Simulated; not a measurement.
CO2 in its lowest state found on the top face of a (111) slab of Ir (Fm-3m (No. 225)), 4 planes, outer planes Ir (top) and Ir (bottom); 1 a cell of 25.55 Å², its atoms last:

```xyz
19
Lattice="5.4313 0.0000 0.0000 -2.7157 4.7037 0.0000 0.0000 0.0000 26.6920" Properties=species:S:1:pos:R:3 pbc="T T T"
Ir    1.3578    0.7839    8.5000
Ir    0.0000    3.1358    8.5000
Ir    4.0735    0.7839    8.5000
Ir    2.7157    3.1358    8.5000
Ir    2.7157    1.5679   10.7173
Ir    1.3578    3.9197   10.7173
Ir    0.0000    1.5679   10.7173
Ir   -1.3578    3.9197   10.7173
Ir   -1.3577    2.3515   12.9026
Ir    0.0006    0.0003   12.9038
Ir    1.3575    2.3520   12.9040
Ir    2.7164   -0.0003   12.9012
Ir   -0.0017    3.1377   15.0917
Ir    1.3590    0.7822   15.0920
Ir    2.7165    3.1364   15.0933
Ir    4.0734    0.7836   15.0927
O    -0.0852    2.8823   18.4213
C     0.7831    2.0974   18.4615
O     1.6508    1.3128   18.5062
```

Computed with DFT PBE+D3(BJ), scalar-relativistic, plane waves, PAW. Settings: cutoff 420 eV, Γ-centred mesh 6×6×1 on the computed 19-atom cell, Gaussian smearing of 0.10 eV; no spin polarisation. A dipole correction removes the field between periodic images along c.

The clean top face has a work function of 5.43 eV. Adsorption changes the slab's dipole along +c by Δp = +0.0363 e·Å a cell (+0.17 D an adsorbate).

Q: What change of work function does the Helmholtz equation give?

A: A sheet of dipoles makes a step in an electron's potential energy of −e·Δp/(ε0·A), and e/ε0 = 180.95 eV·Å for Δp in e·Å: −180.95 × (0.0363)/25.55 = -0.26 eV. This is the change of φ(top) − φ(bottom). If the bottom face is unmoved, φ(top) becomes 5.17 eV.

Q: How does that compare with the calculation?

A: φ(top) changes by -0.26 eV and φ(bottom) by 0.00 eV, so their difference changes by -0.26 eV. The bottom face hardly moves.

Q: What does the sign say about the electrons?

A: The change of dipole points out of the surface, so the work function falls. The molecule's own dipole can set this sign. Δp also holds the adsorbate's own dipole and the moves of the surface atoms, so it isn't a charge transfer alone.

Spin-orbit coupling is left out, which matters for the bands of heavy elements.

Wall time of the runs, where recorded: PBE+D3(BJ) cell relaxation, 1.9 s on 4 threads; PBE+D3(BJ) relaxation (4 runs, 3 to 19 atoms), 48 s to 9.9 min each on 1 to 4 threads. They ran on various AMD EPYC and Intel Xeon processors (where recorded). Launch command of the longest: `dft run input.yaml --threads 4 --pin off --max-ram 10240MiB --backend cpu --events-out ev --progress --plain --runs-dir out`. The times give a sense of scale, and aren't a controlled comparison. Some hosts were shared with other jobs. The program was a development build.
